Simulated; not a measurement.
# Gradients around a point defect in ZnS with Te replacing S

Defect: Te replacing S, neutral cell, 32 atoms; a supercell of ZnS (space group P6_3mc) built from an entry of the Crystallography Open Database (COD), with all atoms left at the host's positions.

Space group P3m1 (No. 156); a = 7.6454, c = 12.5200 Å, γ = 120.00°.

| site | Wyckoff | site symmetry | x | y | z |
| --- | --- | --- | --- | --- | --- |
| Zn1 | 3d | .m. | 0.8333 | 0.6667 | 0.0000 |
| Zn3 | 1b | 3m. | 0.3333 | 0.6667 | 0.0000 |
| Zn5 | 3d | .m. | 0.8333 | 0.6667 | 0.5000 |
| Zn7 | 1b | 3m. | 0.3333 | 0.6667 | 0.5000 |
| Zn9 | 1a | 3m. | 0.0000 | 0.0000 | 0.2500 |
| Zn10 | 3d | .m. | 0.0000 | 0.5000 | 0.2500 |
| Zn13 | 3d | .m. | 0.1667 | 0.8333 | 0.7500 |
| Zn16 | 1c | 3m. | 0.6667 | 0.3333 | 0.7500 |
| S17 | 3d | .m. | 0.8333 | 0.6667 | 0.1875 |
| S19 | 1b | 3m. | 0.3333 | 0.6667 | 0.1875 |
| S21 | 3d | .m. | 0.8333 | 0.6667 | 0.6875 |
| S23 | 1b | 3m. | 0.3333 | 0.6667 | 0.6875 |
| Te | 1a | 3m. | 0.0000 | 0.0000 | 0.4375 |
| S26 | 3d | .m. | 0.0000 | 0.5000 | 0.4375 |
| S29 | 3d | .m. | 0.1667 | 0.8333 | 0.9375 |
| S32 | 1c | 3m. | 0.6667 | 0.3333 | 0.9375 |

One atom of each set is listed.

Computed with an electronic-structure code: DFT, PBE, plane waves and PAW, scalar-relativistic, 420 eV cutoff, Γ-centred 3×3×2 k-points, Fermi–Dirac smearing 0.01 eV.

C_Q = eQV_zz/h, which is 24.18 MHz for Q = 1 b and V_zz = 10²¹ V/m²; η = (V_xx − V_yy)/V_zz.

Moments used: Q(67Zn) = 122.0 mb; Q(33S) = -69.40 mb. A dash for C_Q marks nuclei without such a moment.

The last gradient column comes from a run on the pure host: its own cell of 8 atoms at the same lattice, PBE, 10×10×3 k-points, atoms as given. Small differences can come from the two k-meshes.

**Question.** List the sites by distance from the defect with their parameters.

**Answer.** The run is not spin-polarised.

```json
{"site": "Te", "atoms alike": "1", "distance (Å)": "0.00", "to the next image (Å)": "7.65", "V_zz (10²¹ V/m²)": "1.55", "η": "0.00", "C_Q (MHz)": "–", "V_zz (η) in the pure host": "S 0.18 (0.00)"}
{"site": "Zn5", "atoms alike": "3", "distance (Å)": "2.34", "to the next image (Å)": "5.89", "V_zz (10²¹ V/m²)": "-2.77", "η": "0.13", "C_Q (MHz)": "-8.17", "V_zz (η) in the pure host": "0.18 (0.00)"}
{"site": "Zn9", "atoms alike": "1", "distance (Å)": "2.35", "to the next image (Å)": "8.00", "V_zz (10²¹ V/m²)": "-2.75", "η": "0.00", "C_Q (MHz)": "-8.12", "V_zz (η) in the pure host": "0.007 (0.00)"}
{"site": "S26", "atoms alike": "3", "distance (Å)": "3.82", "to the next image (Å)": "3.82", "V_zz (10²¹ V/m²)": "-0.90", "η": "0.30", "C_Q (MHz)": "1.50", "V_zz (η) in the pure host": "0.18 (0.00)"}
{"site": "S17", "atoms alike": "3", "distance (Å)": "3.83", "to the next image (Å)": "6.63", "V_zz (10²¹ V/m²)": "-0.40", "η": "0.20", "C_Q (MHz)": "0.676", "V_zz (η) in the pure host": "0.098 (0.00)"}
{"site": "S21", "atoms alike": "3", "distance (Å)": "3.83", "to the next image (Å)": "6.63", "V_zz (10²¹ V/m²)": "-0.32", "η": "0.37", "C_Q (MHz)": "0.530", "V_zz (η) in the pure host": "0.098 (0.00)"}
{"site": "Zn3", "atoms alike": "1", "distance (Å)": "7.03", "to the next image (Å)": "7.03", "V_zz (10²¹ V/m²)": "0.24", "η": "0.00", "C_Q (MHz)": "0.700", "V_zz (η) in the pure host": "0.18 (0.00)"}
{"site": "S32", "atoms alike": "1", "distance (Å)": "7.66", "to the next image (Å)": "7.66", "V_zz (10²¹ V/m²)": "0.100", "η": "0.00", "C_Q (MHz)": "-0.167", "V_zz (η) in the pure host": "0.18 (0.00)"}
```

The nearest sites are listed, then the nearest (where missing) and the farthest of each element: 8 of 16 sites, with |V_zz| up to 0.26 on the others.

Against the pure host, among the host's own atoms, the gradient tensor moves most on Zn9 at 2.35 Å, by 2.76 along its most changed direction (V_zz from 0.007 to -2.75); on S32, the farthest listed (7.66 Å), it moves by 0.08. On Zn5, S26, S17 and S21 the largest value lies along another axis than in the host, so the two V_zz can't be compared directly.

The impurity has 4 Zn at 2.34–2.35 Å.

The defect repeats with the cell of 32 atoms, so it feels its images. S26, Zn3 and S32 lie about as near to a second image as to the first, so V_zz and η there (zeros too) aren't those beside a lone defect. Without spin–orbit coupling the gradients at and beside Te can be off by some per cent, at some sites by more. The neighbours have not yet relaxed around the defect (largest force 2.4 eV/Å), and relaxing can change the values around it severalfold.

Hardware: 1 thread of AMD EPYC 9R45 96-Core Processor (Zen 5) (x86_64; 16 cores open to the job, memory cap 3.0 GiB, no GPU), a shared host with a load of 0.5 a core. Wall time 41 s, CPU time 41 s, peak memory 1.3 GiB.
